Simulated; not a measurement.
Crystal: MnRh.

```xyz
2
Lattice="2.7789 0.0000 0.0000 0.0000 2.7789 0.0000 0.0000 0.0000 3.5600" Properties=species:S:1:pos:R:3 pbc="T T T"
Rh    1.3895    1.3895    1.7800
Mn    0.0000    0.0000    0.0000
```

```yaml
Program: an electronic-structure code
Task: relaxation of cell and atoms
Functional: HSEsol
Potentials_or_basis: built-in PAW
Cutoff: "420 eV (not typed: the program's choice for these potentials)"
k_mesh: 5 × 5 × 4
Occupations: fermi-dirac, width 0.05 eV
Spin: collinear spin, ferromagnetic start
Starting_moments: "[0.6, 4.0] μB"
```

At the start: volume 13.75 Å³/atom.

Problem. Where does the relaxation end?

Solution. It ends after 12 steps and the volume is 13.83 Å³/atom (+0.6 %); space group P4/mmm (No. 123, to 0.05 Å); moment 4.39 μB per cell.

Step by step:
```
step  energy change (eV)  largest force (eV/Å)  volume (Å³)
   1              0.0000                0.0000        27.49
   2             -0.0675                0.0000        28.18
   3             -0.2713                0.0000        28.81
   4             -0.3721                0.0000        28.44
   5             -0.4490                0.0000        26.75
   6             -0.4870                0.0000        27.06
   7             -0.4882                0.0000        27.99
   8             -0.4925                0.0000        27.56
   9             -0.4925                0.0000        27.57
  10             -0.4999                0.0000        27.57
  11             -0.5002                0.0000        27.66
  12             -0.5002                0.0000        27.66
```

Final structure:
```xyz
2
Lattice="3.1070 0.0000 0.0000 0.0000 3.1070 0.0000 0.0000 0.0000 2.8654" Properties=species:S:1:pos:R:3 pbc="T T T"
Rh    1.5535    1.5535    1.4327
Mn    0.0000    0.0000    0.0000
```

Caveat: the k mesh is coarse (spacing up to 0.45 Å⁻¹), so the values aren't converged, least of all with exact exchange; the magnetic or orbital state may not be the lowest; the plane-wave basis is chosen anew once the cell has moved, so the energies of steps on either side of that aren't comparable; the PAW data sets come from PBE, with cores solved anew for the run's functional, which leaves a small shift of forces and pressure.

The HSEsol cell relaxation behind this (2 atoms in its input) took 6.5 min on one NVIDIA H100 GPU, with 2 threads of AMD EPYC 7R13 (Zen 3). The host was shared with other jobs. The program was a development build.
